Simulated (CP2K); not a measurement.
Mo2N:

```
Mo N
1.0
     4.98197    0.00000    0.00000
     1.44120    4.76896    0.00000
    -3.21158   -2.38448    2.96985
Mo N
4 2
Cartesian
  4.7660 3.5386 0.0000
  2.2750 3.5386 1.4849
  -0.8338 1.2304 1.4849
  1.6572 1.2304 0.0000
  2.4910 0.0000 1.4849
  0.0000 0.0000 0.0000
```

```yaml
Program: CP2K 2026.2
Task: single point
Functional: PBE
Potentials_or_basis: POTENTIAL_UZH Mo GTH-PBE-q14, N GTH-PBE-q5; TZVP-MOLOPT-PBE-GTH basis
Density_cutoff: 6123 eV
k_mesh: 9 × 9 × 9
Occupations: fermi-dirac, width 0.05 eV
Spin: no spin polarisation
```

On this cell: pressure 13.7 GPa; largest force 0.527 eV/Å; band gap on the k mesh none (metal or under the smearing width).

The same run follows on a disturbed copy (atoms moved at random, drawn with an rms of 0.05 Å):

```
CELL_PARAMETERS angstrom
4.98197 0.00000 0.00000
1.44120 4.76896 0.00000
-3.21158 -2.38448 2.96985
ATOMIC_POSITIONS crystal
Mo 0.74375 0.75614 0.01330
Mo 0.49020 0.98658 0.49796
Mo 0.02428 0.51316 0.51150
Mo 0.26517 0.25246 0.00806
N 0.73745 0.23827 0.47693
N 0.00589 0.98825 0.99566
```

**Question.** What does the disturbed cell give?

**Answer.** The energy (extrapolated to zero smearing) moves by +22.9 meV/atom; pressure 15.2 GPa; largest force 1.751 eV/Å; band gap on the k mesh none (metal or under the smearing width).

Forces in eV/Å, atoms in the order of the input:
```
Mo   0.035 -1.428 -1.012
Mo  -0.067 -0.158  0.506
Mo  -0.043 -0.239 -0.289
Mo   0.183  1.310 -0.663
N    0.200  0.169  1.392
N   -0.308  0.346  0.069
```

Stress tensor (GPa, compression positive):
```
15.77 -1.79 -0.10
-1.79 14.09  0.24
-0.10  0.24 15.70
```

Caveats: the basis of atomic orbitals isn't converged, which shifts pressures, moduli and gaps.

Of two timed runs behind this (PBE single point; inputs of 6 atoms), the shorter took 7.4 min of wall time and the longer 13 min, on 2 MPI ranks of Intel Xeon Platinum 8175M (Skylake/Cascade Lake). Launch command: `OMP_NUM_THREADS=1 mpirun -n 2 cp2k.psmp -i mo2n_scf.inp -o mo2n_scf.out`. The hosts were shared with other jobs.
